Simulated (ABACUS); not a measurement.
## MnSe under changes of volume

One of the cells (24.642 Å³/atom); the others are scaled copies at fixed shape and fractional positions:

```xyz
2
Lattice="0.0000 2.9100 2.9100 2.9100 0.0000 2.9100 2.9100 2.9100 0.0000" Properties=species:S:1:pos:R:3 pbc="T T T"
Se    4.3650    4.3650    4.3650
Mn    0.0000    0.0000    0.0000
```

- Program: ABACUS 3.10.1
- Functional: PBE
- Potentials or basis: PseudoDojo NC SR 0.4.1 PBE standard
- Cutoff: 1361 eV
- Density cutoff: 5442 eV
- Basis: TZDP LCAO (the cutoffs set its grid)
- k mesh: 8 × 8 × 8
- Occupations: fermi-dirac, width 0.05 eV
- Spin: collinear spin, ferromagnetic start
- Starting moments: [0.0, 4.0] μB

```tsv
volume (Å³/atom)	energy over the lowest point (meV/atom)	pressure (GPa)	moment (μB per cell)
23.164	68.75	7.2	4.82
23.656	48.23	5.9	4.86
24.149	32.01	4.6	4.89
24.642	19.57	3.5	4.93
25.135	?	?	?
25.628	3.33	1.5	4.98
26.121	0.00	0.5	4.99
```

Problem. What does the run at 25.135 Å³/atom give?

Solution. Energy over the lowest point 9.79 meV/atom; pressure 2.5 GPa; moment 4.96 μB per cell.

Worked out: A Birch-Murnaghan fit of order 3 (a polynomial in V^(-2/3)) to the other rows has its minimum at 26.61 Å³/atom, just outside them, with B0 = V·E''(V) = 40 GPa and B' = 4.0. It gives 9.94 meV/atom at 25.135 Å³/atom, against the run's 9.79, and -dE/dV = 2.6 GPa, against 2.5. A parabola through the other rows of the moment, of slope 0.0492 μB per Å³/atom there, gives 4.95 μB, against the run's 4.96.

Energies are extrapolated to zero smearing.

Caveats: the atomic orbitals were generated for these runs and aren't a published set; the basis of atomic orbitals isn't converged, which shifts pressures, moduli and gaps; a cell with one magnetic atom can't hold antiferromagnetic order, which such compounds often take.

Timing: 7 timed runs behind this (PBE equation of state; inputs of 2 atoms) needed 24 to 32 s of wall time each (median 27 s), on 4 MPI ranks of Intel Xeon at 2.6 GHz (Ice Lake). Launch command: `OMP_NUM_THREADS=1 mpirun -np 4 abacus > log`. The hosts were shared, so the times are rough.
